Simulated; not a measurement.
# Bi₂Te₂Se (R-3m) under several functionals

**Experimental background.**

“Low carrier concentration crystals of the topological insulator Bi2Te2Se”, 2011, arxiv:1112.1648 reports, for a powder of Bi2Te2Se at 300 K: lattice constant a 4.3067 ± 0.0001 Å; lattice constant c 30.0509 ± 0.0013 Å.

Plane-wave DFT with scalar-relativistic PAW potentials. The same structure was relaxed (cell and atoms, symmetry kept) in separate runs at each level. Whether it is the stable form of this composition wasn't checked. No spin polarisation.

**Question.** How do the levels LDA, PBE, PBEsol, r2SCAN compare?

**Answer.**
| level | cutoff (eV) | k mesh | V (Å³/atom) | a (Å) | c (Å) | gap (eV) |
| --- | --- | --- | --- | --- | --- | --- |
| LDA | 420 | 12×12×12 | 30.799 | 4.261 | 29.379 | 0.07 |
| PBEsol | 420 | 12×12×12 | 31.719 | 4.288 | 29.879 | 0.03 |
| r2SCAN | 500 | 6×6×6 | 34.321 | 4.325 | 31.778 | 0.73 |
| PBE | 420 | 12×12×12 | 34.986 | 4.350 | 32.023 | 0.50 |

The usual order of volumes, LDA < PBEsol < PBE, holds here (30.799, 31.719, 34.986 Å³/atom). As a rule LDA overbinds; PBEsol, built on the gradient expansion of slowly varying densities, lies between LDA and PBE; PBE's stronger gradient term for exchange weakens bonds. r2SCAN lies 1.9 % under PBE in volume. Each gap belongs to its own cell, so it mixes the functional's effect with that of the volume; gaps are the least found on the k mesh or on a band path.

For PBE: A measured lattice constant a of Bi2Te2Se is 4.3067 Å (300 K; powder; “Low carrier concentration crystals of the topological insulator Bi2Te2Se”, 2011, arxiv:1112.1648); the calculated 4.350 Å misses it by +1.0 %. A measured lattice constant c of Bi2Te2Se is 30.0509 Å (300 K; powder; “Low carrier concentration crystals of the topological insulator Bi2Te2Se”, 2011, arxiv:1112.1648); the calculated 32.023 Å misses it by +6.6 %. So large a difference can come from the functional (as between layers that it hardly binds), but also from another choice of axes, another phase or a misread value. 2 values of this kind are on record (29.94 to 30.0509 Å); this one was drawn at random, those with a stated uncertainty first. A miss of over 4 % is beyond the usual error for strongly bound crystals; weak bonds between layers or molecules, another minimum of the same symmetry, another phase or composition in the sample, or a faulty compiled value are the usual causes, and none was traced here. The calculations are for 0 K without zero-point motion.

Spin-orbit coupling is left out, which matters for the bands of heavy elements.

Cost: 4 runs of about 34 core-minutes in all, on AMD EPYC (Zen 3) (shared hosts).